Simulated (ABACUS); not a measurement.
TlBiS2:

```
Bi Tl S
1.0
     2.05205    1.18475    7.29067
    -2.05205    1.18475    7.29067
     0.00000   -2.36950    7.29067
Bi Tl S
1 1 2
Direct
  0.00000 0.00000 0.00000
  0.50000 0.50000 0.50000
  0.73760 0.73760 0.73760
  0.26240 0.26240 0.26240
```

- Program: ABACUS 3.10.1
- Task: single point
- Functional: PBE
- Potentials or basis: PseudoDojo NC SR 0.4.1 PBE standard
- Cutoff: 898 eV
- Density cutoff: 3592 eV
- Basis: plane waves
- k mesh: 8 × 8 × 8
- Occupations: fermi-dirac, width 0.05 eV
- Spin: no spin polarisation

On this cell: pressure 2.4 GPa; largest force 0.133 eV/Å; band gap on the k mesh 0.36 eV, direct.

The same run follows on a disturbed copy (atoms moved at random, drawn with an rms of 0.05 Å):

```
CELL_PARAMETERS angstrom
2.05205 1.18475 7.29067
-2.05205 1.18475 7.29067
0.00000 -2.36950 7.29067
ATOMIC_POSITIONS crystal
Bi 0.99923 0.00089 0.00619
Tl 0.48914 0.50153 0.51186
S 0.72247 0.74982 0.73775
S 0.25977 0.25677 0.26695
```

Problem. What changes?

Solution. The energy moves by +5.0 meV/atom; pressure 2.4 GPa; largest force 0.494 eV/Å; band gap on the k mesh 0.48 eV, direct.

Forces in eV/Å, atoms in the order of the input:
```
Bi  -0.067 -0.003 -0.490
Tl   0.009  0.022  0.118
S    0.204 -0.049  0.312
S   -0.145  0.030  0.059
```

Stress tensor (GPa, compression positive):
```
 2.31  0.31  0.57
 0.31  2.46 -0.13
 0.57 -0.13  2.42
```

Caveats: spin-orbit coupling is left out, which as a rule narrows the gap of such compounds by several tenths of an eV.

A k mesh can miss the band edges.

Of two timed runs behind this (PBE single point; inputs of 4 atoms), the shorter took 2 min of wall time and the longer 9 min, on 4 MPI ranks of Intel Xeon Platinum 8488C (Sapphire Rapids). Launch command: `OMP_NUM_THREADS=1 mpirun -np 4 abacus > log`. The hosts were shared with other jobs, which can slow a run.
